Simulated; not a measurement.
## How far is PAW off for NaAlO2?

```
CELL_PARAMETERS angstrom
1.44992 0.83711 5.36283
-1.44992 0.83711 5.36283
0.00000 -1.67423 5.36283
ATOMIC_POSITIONS crystal
Na 0.00000 0.00000 0.00000
Al 0.50000 0.50000 0.50000
O 0.77049 0.77049 0.77049
O 0.22951 0.22951 0.22951
```

Atoms are numbered in the order listed.

The cell is the one relaxed in the Materials Project (mp-7748), not relaxed further here; entries there can be hypothetical.

Levels of theory: DFT, PBEsol, PAW with the program's default frozen-core files, scalar-relativistic; DFT, PBEsol, all-electron PAW with datasets made for the crystal, scalar-relativistic; DFT, PBEsol, all-electron LAPW, scalar-relativistic.

For PAW: a Γ-centred 12×12×12 k mesh, Fermi–Dirac smearing of 0.01 eV, cutoff 420 eV, no spin polarisation; the PAW files were made with PBE, and the program remakes their frozen cores for this functional. The crystal-made all-electron datasets (AE datasets) take a cutoff of 400 eV at this cell. LAPW targets a basis error of 1 meV/atom. The runs share mesh, smearing and spin set-up. Plane-wave (PAW) pressures include the program's estimate of the Pulay term.

Stress and pressure are positive in compression.

Levels count from the top of the valence band.

```
                             quantity     PAW  AE datasets    LAPW
                       pressure (GPa)   -4.21        -4.17   -4.17
                      stress xx (GPa)   -4.28        -4.24   -4.23
                      stress zz (GPa)   -4.08        -4.05   -4.05
                force on O3, z (eV/Å)   0.097        0.099   0.099
                        band gap (eV)   4.636        4.639   4.639
       highest filled level at Γ (eV)  -0.017       -0.017  -0.017
         lowest empty level at Γ (eV)   4.636        4.639   4.639
       highest filled level at F (eV)  -0.575       -0.574  -0.574
         lowest empty level at F (eV)   8.212        8.206   8.206
       highest filled level at T (eV)  -0.060       -0.060  -0.060
         lowest empty level at T (eV)   6.718        6.723   6.723
field gradient Vzz at Na1 (10²¹ V/m²)   -1.70        -1.71       –
field gradient Vzz at Al2 (10²¹ V/m²)    0.83         0.85       –
 field gradient Vzz at O3 (10²¹ V/m²)   -1.50        -1.48       –
```

Time and hardware: 3 timed runs behind this (inputs of 4 atoms) took 28 to 75 s of wall time each, on one thread (processor not recorded). The program was a development build.
